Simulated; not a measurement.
Write the native input for the program that does the following.

* Task: band structure
* Functional: LDA
* Potentials or basis: all-electron LAPW, scalar-relativistic
* Cutoff: 250 eV (chosen from the basis error)
* Basis error allowed: 0.002 eV/atom
* k mesh: 11 × 11 × 3
* Occupations: fermi-dirac, width 0.05 eV
* Spin: no spin polarisation

MoPdRuRh:

```xyz
4
Lattice="2.7794 0.0000 0.0000 -1.3897 2.4070 0.0000 0.0000 0.0000 8.9173" Properties=species:S:1:pos:R:3 pbc="T T T"
Pd    0.0000    0.0000    1.1364
Rh    0.0000    1.6047    7.7192
Ru    0.0000    1.6047    3.4233
Mo    0.0000    0.0000    5.5557
```

The cell comes from a database or a generator and needn't be the stable form of this composition.

These files were run (other wordings do the same):

input.yaml

```yaml
crystal:
  lattice:
    - [2.7793502546, 0.0, 0.0]
    - [-1.3896751273, 2.4069879265, 0.0]
    - [0.0, 0.0, 8.917319]
  atoms:
    - { symbol: Pd, position: [0.0, 0.0, 0.127433] }
    - { symbol: Rh, position: [0.3333333333, 0.6666666667, 0.865641] }
    - { symbol: Ru, position: [0.3333333333, 0.6666666667, 0.383897] }
    - { symbol: Mo, position: [0.0, 0.0, 0.623029] }
kpoints:
  mp_grid: { grid: [11, 11, 3] }
  band_path:
    path:
      - [0.0, 0.0, 0.0]
      - [0.5, 0.0, 0.0]
      - [0.3333333333, 0.3333333333, 0.0]
      - [0.0, 0.0, 0.0]
      - [0.0, 0.0, 0.5]
      - [0.5, 0.0, 0.5]
      - [0.3333333333, 0.3333333333, 0.5]
      - [0.0, 0.0, 0.5]
    npoints: 8
scf:
  occupations: { method: fermi_dirac, width: 0.05 }
hamiltonian:
  xc: lda
  pseudopotentials: { kind: all_electron, lapw: { basis_error: 0.002 } }
output:
  forces: true
  stress: true
  eigenvalues: true
```

Potentials or basis: all-electron LAPW, scalar-relativistic.

Run with:

```sh
$ dft run input.yaml --threads 2 --pin off --max-ram 8192MiB --backend cpu --events-out ev --progress --plain --runs-dir out
```

Results of the run:

The pressure is -17.3 GPa and the largest force is 0.253 eV/Å. The band gap along the path is none (metal or under the smearing width).

Wall time 110 s on 2 threads of Arm Neoverse V1, on a shared host, peak memory 0.63 GiB.
